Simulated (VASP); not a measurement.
Wanted: the native input for a VASP 6.6.1 run.

```
Task                   : single point
Functional             : r2SCAN
Potentials or basis    : VASP PAW PBE potentials, release 64 (Y_sv, Se, H)
Cutoff                 : 900 eV
k mesh                 : 12 × 12 × 10
Occupations            : gaussian, width 0.05 eV
Spin                   : no spin polarisation
Further INCAR settings : ADDGRID = False; ALGO = Normal; EDIFF = 1e-08
```

The structure of YHSe lies in POSCAR:

```
YHSe
1.0
    3.8409313358      0.0000000000      0.0000000000
   -1.9204656679      3.3263441110      0.0000000000
    0.0000000000      0.0000000000      3.9155495600
Y Se H
1 1 1
Direct
    0.0000000000      0.0000000000      0.0000000000
    0.6666666667      0.3333333333      0.5000000000
    0.3333333333      0.6666666667      0.0000000000
```

The cell comes from a database or a generator and needn't be the stable form of this composition.

These files were run (other wordings do the same):

INCAR

```
ADDGRID = F ; ALGO = Normal
EDIFF = 1E-8 ; ENCUT = 900
ISIF = 2 ; ISMEAR = 0
LASPH = T ; LCHARG = F
LMIXTAU = T ; LREAL = F
LWAVE = F ; METAGGA = R2SCAN
NELM = 100 ; PREC = Accurate
SIGMA = 0.05
```

KPOINTS

```
k-points
0
Gamma
  12 12 10
```

Potentials or basis: VASP PAW PBE potentials, release 64 (Y_sv, Se, H).

The run is started by

```console
$ cat potpaw_PBE.64/Y_sv/POTCAR potpaw_PBE.64/Se/POTCAR potpaw_PBE.64/H/POTCAR > POTCAR
$ mpirun -np 1 vasp_std > vasp.out
```

Results of the run:

```yaml
Pressure: 0.0 GPa
Band_gap_on_the_k_mesh: 2.06 eV, indirect (least direct gap 2.35 eV)
```

Caveat: the PAW data sets were made with another functional, which shifts forces and pressure a little.

Wall time 6.8 min on 1 thread of Intel(R) Xeon(R) 6975P-C (Granite Rapids), on a shared host, peak memory 0.46 GiB.
